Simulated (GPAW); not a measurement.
## EuF2 in GPAW: convergence with smearing width (eV)

Crystal: EuF2.

```
CELL_PARAMETERS angstrom
0.00000 2.89800 2.89800
2.89800 0.00000 2.89800
2.89800 2.89800 0.00000
ATOMIC_POSITIONS crystal
Eu 0.00000 0.00000 0.00000
F 0.75000 0.75000 0.75000
F 0.25000 0.25000 0.25000
```

- Program: GPAW 26.7.0
- Task: convergence study
- Functional: PBE
- Potentials or basis: GPAW PAW data sets (gpaw-data 1.2.1)
- Cutoff: 800 eV
- Basis: pw
- k mesh: 6 × 6 × 6
- Occupations: fermi-dirac, width 0.5 eV
- Spin: collinear spin, ferromagnetic start
- Starting moments: [7.0, 0.0, 0.0] μB

These are the settings of the first run; the series varies smearing width (eV), with any setting tied to it.

Hardware: 1 thread of Arm Neoverse V2, on a shared host.

```tsv
smearing width (eV)	energy less the tightest run, at zero smearing (meV/atom)	pressure (GPa)	largest site moment (μB)	SCF cycles	CPU time (s)	peak memory (GiB)
0.5	23.79	1.33	6.53	14	65	0.24
0.3	8.98	1.80	6.64	13	59	0.24
0.2	3.56	2.02	6.68	12	55	0.24
0.15	1.41	2.07	6.70	12	55	0.24
0.1	0.48	2.05	6.71	12	54	0.24
0.05	-0.10	1.99	6.72	13	58	0.24
0.025	-0.04	1.98	6.72	12	56	0.24
0.01	0.00	1.96	6.73	12	55	0.24
```

Against the tightest run, the energy stays within 1 meV/atom from 0.1 on; the pressure stays within 0.1 GPa from 0.1 on; the largest site moment stays within 0.02 μB from 0.1 on. Narrower smearing needs a denser k mesh, so at a fixed mesh the narrowest width isn't the most accurate. The tightest run that finished is the yardstick and may itself not be fully converged.

Caveat, for the tightest run too: one-centre terms of the f shell are cut off; a cell with one magnetic atom can't hold antiferromagnetic order, which such compounds often take. The state reached can hang on the start; a lower one may exist.
